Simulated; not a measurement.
Method: DFT PBE, scalar-relativistic, plane waves, PAW.

Cutoff 420 eV; k points 10×10×4 on the computed 6-atom cell (Γ-centred); Gaussian smearing, width 0.05 eV; no spin polarisation.

Structure with the computed forces (eV/Å) in the last three columns:

```xyz
6
Lattice="7.5155 -2.2530 0.4242 7.5155 2.2530 0.4242 -1.9686 0.0000 8.1430" Properties=species:S:1:pos:R:3:forces:R:3 pbc="T T T" pressure_GPa=-1.12
Rb   11.9482   -0.0587    3.1570    0.0420    0.0290    0.0460
Rb    1.1142   -0.0587    5.8344   -0.0420    0.0290   -0.0460
Sb    7.8200    0.0526    3.0012   -0.0600   -0.2340    0.3340
Sb   11.8345    0.0061    7.9445    0.4960    0.2060    0.6730
Sb    1.2278    0.0061    1.0469   -0.4960    0.2060   -0.6730
Sb    5.2423    0.0526    5.9902    0.0600   -0.2340   -0.3340
```

Stress tensor (GPa, compression positive):

```
-1.83  0.00 -1.23
 0.00 -1.22  0.00
-1.23  0.00 -0.32
```

The PBE single point behind this (6 atoms in its input) needed 81 s of wall time on one thread (processor not recorded). The program was a development build.
